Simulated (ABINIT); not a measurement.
The system is GdSe.

```
Gd Se
1.0
     0.00000    2.88550    2.88550
     2.88550    0.00000    2.88550
     2.88550    2.88550    0.00000
Gd Se
1 1
Direct
  0.00000 0.00000 0.00000
  0.50000 0.50000 0.50000
```

- Program: ABINIT 10.8.3 (patched build)
- Task: relaxation of cell and atoms
- Functional: LDA
- Potentials or basis: JTH PAW LDA v2.0
- Cutoff: 544 eV
- k mesh: 6 × 6 × 6
- Occupations: fermi-dirac, width 0.05 eV
- Spin: collinear spin, ferromagnetic start
- Starting moments: [7.0, 0.0] μB

At the start: pressure -2.1 GPa; volume 24.02 Å³/atom.

Q: Where does the relaxation end?

A: Over 4 steps the energy falls by 4.8 meV/atom and the volume is 23.31 Å³/atom (-3.0 %); space group Fm-3m (No. 225, to 0.05 Å); moment 0.62 μB per cell.

The path:
```tsv
step	energy change (eV)	largest force (eV/Å)	pressure (GPa)	volume (Å³)
1	0.0000	0.0000	-2.09	48.05
2	-0.0036	0.0000	-1.67	47.74
3	-0.0096	0.0000	0.09	46.56
4	-0.0096	0.0000	0.00	46.61
```

Final structure:
```xyz
2
Lattice="0.0000 2.8564 2.8564 2.8564 0.0000 2.8564 2.8564 2.8564 0.0000" Properties=species:S:1:pos:R:3 pbc="T T T"
Gd    0.0000    0.0000    0.0000
Se    2.8564    2.8564    2.8564
```

Caveat: the moment fell far below its start of 7 μB, so a state of higher moment may lie lower in energy; a cell with one magnetic atom can't hold antiferromagnetic order, which such compounds often take; without U or exact exchange the f levels are misplaced, which can close gaps and shift moments and volumes.

Cost: the LDA cell relaxation behind this (2 atoms in its input) took 5.6 min on one thread of Arm Neoverse V1. The command was `abinit run.abi > log 2>&1`. The host was shared with other jobs.
